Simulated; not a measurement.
# Gradients around a point defect in Al2O3 with Ge replacing Al

Defect: Ge replacing Al, cell charge +1, 40 atoms; a supercell of Al2O3 (corundum type, R-3c) built from a Materials Project structure (computed, not necessarily an observed phase), with all atoms left at the host's positions.

Space group R3:H (No. 146); a = 9.6101, c = 13.1163 Å, γ = 120.00°.

```
site  Wyckoff  site symmetry       x       y       z
  Ge       3a             3.  0.0000  0.0000  0.6479
 Al2       9b              1  0.8333  0.1667  0.3146
 Al5       3a             3.  0.0000  0.0000  0.8521
 Al6       9b              1  0.8333  0.1667  0.5188
 Al9       3a             3.  0.0000  0.0000  0.1479
Al10       9b              1  0.1667  0.8333  0.4812
Al13       3a             3.  0.0000  0.0000  0.3521
Al14       9b              1  0.1667  0.8333  0.6854
 O17       9b              1  0.1803  0.0136  0.4167
 O18       9b              1  0.6803  0.5136  0.4167
 O19       9b              1  0.8469  0.8469  0.7500
 O20       9b              1  0.6803  0.0136  0.4167
 O21       9b              1  0.1667  0.1803  0.5833
 O22       9b              1  0.6667  0.6803  0.5833
 O23       9b              1  0.1667  0.6803  0.5833
 O24       9b              1  0.0000  0.8469  0.2500
```

One atom of each set is listed; the run and its k-mesh use a cell of 40 atoms with edges of 7.06, 7.06, 7.06 Å.

Method: Kohn–Sham DFT, PBE, plane waves and PAW, scalar-relativistic, 420 eV cutoff, Γ-centred 3×3×3 k-points, Fermi–Dirac smearing 0.01 eV, cell charge +1.

C_Q = eQV_zz/h, which is 24.18 MHz for Q = 1 b and V_zz = 10²¹ V/m²; η = (V_xx − V_yy)/V_zz.

Moments used: Q(73Ge) = -196.0 mb; Q(17O) = -25.58 mb; Q(27Al) = 146.6 mb.

The last gradient column comes from a run on the pure host: its own cell of 10 atoms at the same lattice, PBE, 7×7×7 k-points, atoms as given. Small differences can come from the two k-meshes.

Problem. List the sites by distance from the defect with their parameters.

Solution. The run is not spin-polarised.

```json
{"site": "Ge", "atoms alike": "1", "distance (Å)": "0.00", "V_zz (10²¹ V/m²)": "1.57", "η": "0.00", "C_Q (MHz)": "-7.45", "V_zz (η) in the pure host": "Al 0.54 (0.00)"}
{"site": "O21", "atoms alike": "3", "distance (Å)": "1.87", "V_zz (10²¹ V/m²)": "7.62", "η": "0.69", "C_Q (MHz)": "-4.71", "V_zz (η) in the pure host": "-4.00 (0.52)"}
{"site": "O19", "atoms alike": "3", "distance (Å)": "1.99", "V_zz (10²¹ V/m²)": "-4.96", "η": "0.90", "C_Q (MHz)": "3.07", "V_zz (η) in the pure host": "-4.00 (0.52)"}
{"site": "Al5", "atoms alike": "1", "distance (Å)": "2.68", "V_zz (10²¹ V/m²)": "0.72", "η": "0.00", "C_Q (MHz)": "2.54", "V_zz (η) in the pure host": "0.54 (0.00)"}
{"site": "Al14", "atoms alike": "3", "distance (Å)": "2.82", "V_zz (10²¹ V/m²)": "0.61", "η": "0.63", "C_Q (MHz)": "2.14", "V_zz (η) in the pure host": "0.54 (0.00)"}
{"site": "Al6", "atoms alike": "3", "distance (Å)": "3.25", "V_zz (10²¹ V/m²)": "0.61", "η": "0.82", "C_Q (MHz)": "2.17", "V_zz (η) in the pure host": "0.54 (0.00)"}
{"site": "O22", "atoms alike": "3", "distance (Å)": "3.25", "V_zz (10²¹ V/m²)": "-3.47", "η": "0.54", "C_Q (MHz)": "2.15", "V_zz (η) in the pure host": "-4.00 (0.52)"}
{"site": "O17", "atoms alike": "3", "distance (Å)": "3.46", "V_zz (10²¹ V/m²)": "-3.71", "η": "0.58", "C_Q (MHz)": "2.30", "V_zz (η) in the pure host": "-4.00 (0.52)"}
{"site": "Al10", "atoms alike": "3", "distance (Å)": "3.53", "V_zz (10²¹ V/m²)": "1.04", "η": "0.47", "C_Q (MHz)": "3.67", "V_zz (η) in the pure host": "0.54 (0.00)"}
{"site": "O18", "atoms alike": "3", "distance (Å)": "4.47", "V_zz (10²¹ V/m²)": "-3.91", "η": "0.55", "C_Q (MHz)": "2.42", "V_zz (η) in the pure host": "-4.00 (0.52)"}
{"site": "Al9", "atoms alike": "1", "distance (Å)": "5.96", "V_zz (10²¹ V/m²)": "0.54", "η": "0.00", "C_Q (MHz)": "1.93", "V_zz (η) in the pure host": "0.54 (0.00)"}
```

The nearest sites are listed, then the nearest (where missing) and the farthest of each element: 11 of 16 sites, with |V_zz| up to 4.40 on the others.

Against the pure host, among the host's own atoms, the gradient tensor moves most on O21 at 1.87 Å, by 5.51 along its most changed direction (V_zz from -4.00 to 7.62, now along another axis); on Al9, the farthest listed (5.96 Å), it moves by 0.01. On O21 the largest value lies along another axis than in the host, so the two V_zz can't be compared directly.

The impurity has 6 O at 1.87–1.99 Å.

The defect repeats with the cell of 40 atoms, so it feels its images. Al10 and Al9 lie about as near to a second image as to the first, so V_zz and η there (zeros too) aren't those beside a lone defect. A uniform background compensates the cell's charge. The neighbours have not yet relaxed around the defect (largest force 1.2 eV/Å), and relaxing can change the values around it severalfold. Where η is near 1 the sign of V_zz means little.

Of two timed runs behind this (inputs of 10 to 40 atoms), the shorter took 23 s of wall time and the longer 26 s, on one thread of AMD EPYC 9R45 (Zen 5) or Arm Neoverse N1. Launch command: `dft run input.yaml --threads 1 --pin off --max-ram 3072MiB --backend cpu --events-out ev --progress --plain --runs-dir out`. The machines were shared, so the times are rough. The program was a development build.
